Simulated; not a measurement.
**Light or heavy electrons for an n-channel?**

Plane-wave DFT, r2SCAN, scalar-relativistic PAW potentials, cutoff 500 eV, no spin-orbit coupling; no spin polarisation. Relaxed crystals whose conduction band edge is a single valley at Γ; masses by central differences along the Cartesian axes of the standard setting.

| crystal | gap (eV) | gap kind | m_x | m_y | m_z (mₑ) |
| --- | --- | --- | --- | --- | --- |
| GaAs (F-43m) | 0.96 | direct | 0.052 | 0.052 | 0.052 |
| ZnSe (F-43m) | 1.87 | direct | 0.124 | 0.124 | 0.124 |
| Ga₂S₃ (Cc) | 2.33 | indirect | 0.324 | 0.324 | 0.217 |
| ZnS (P6_3mc) | 2.78 | direct | 0.207 | 0.207 | 0.178 |

**Question.** Take a film 7 nm thick, normal along z, current along x, at 300 K. Work out the injection velocity, the density-of-states capacitance and the confinement shift.

**Answer.** For a non-degenerate gas v_T = √(2k_BT/πm_x) = 5.38×10⁶ cm/s ÷ √(m_x/mₑ); one valley with both spins has C_Q = e²√(m_x m_y)/πħ² = 66.9 μF/cm² × √(m_x m_y)/mₑ; hard walls lift the first subband by ħ²π²/(2m_z t²) = 376 meV nm² ÷ (t² m_z/mₑ).
| crystal | v_T (10⁷ cm/s) | C_Q (μF/cm²) | shift (meV) |
| --- | --- | --- | --- |
| GaAs (F-43m) | 2.36 | 3.5 | 148 |
| ZnSe (F-43m) | 1.53 | 8.3 | 62 |
| Ga₂S₃ (Cc) | 0.95 | 21.7 | 35 |
| ZnS (P6_3mc) | 1.18 | 13.8 | 43 |

**Question.** With a gate oxide of 1 nm equivalent thickness (3.45 μF/cm²), which gives the most current per gate overdrive in the ballistic limit?

**Answer.** The gate capacitance is the series value C_G = 1/(1/C_ox + 1/C_Q), and the current goes as C_G v_T: GaAs (F-43m) 1.00, ZnSe (F-43m) 0.91, ZnS (P6_3mc) 0.80, Ga₂S₃ (Cc) 0.69 (relative). For an isotropic mass C_G v_T peaks where C_Q = C_ox, at about 0.05 mₑ. This measure doesn't part those within 10 % of the top value: GaAs (F-43m), ZnSe (F-43m). C_Q is the degenerate value and v_T the non-degenerate one; at high drain bias only forward-going states fill, which halves C_Q, while degeneracy raises the velocity, so values within about 10 % of each other aren't ranked. Scattering and the charge centroid are left out, and so are side valleys, which confinement lifts less and can make the lowest. Semilocal functionals give gaps too small and so, as a rule, masses too light.

Cost: about 33 core-minutes for the runs cited, on Intel Xeon Platinum 8488C (Sapphire Rapids), Arm Neoverse V1, AMD EPYC (Zen 3) (shared hosts).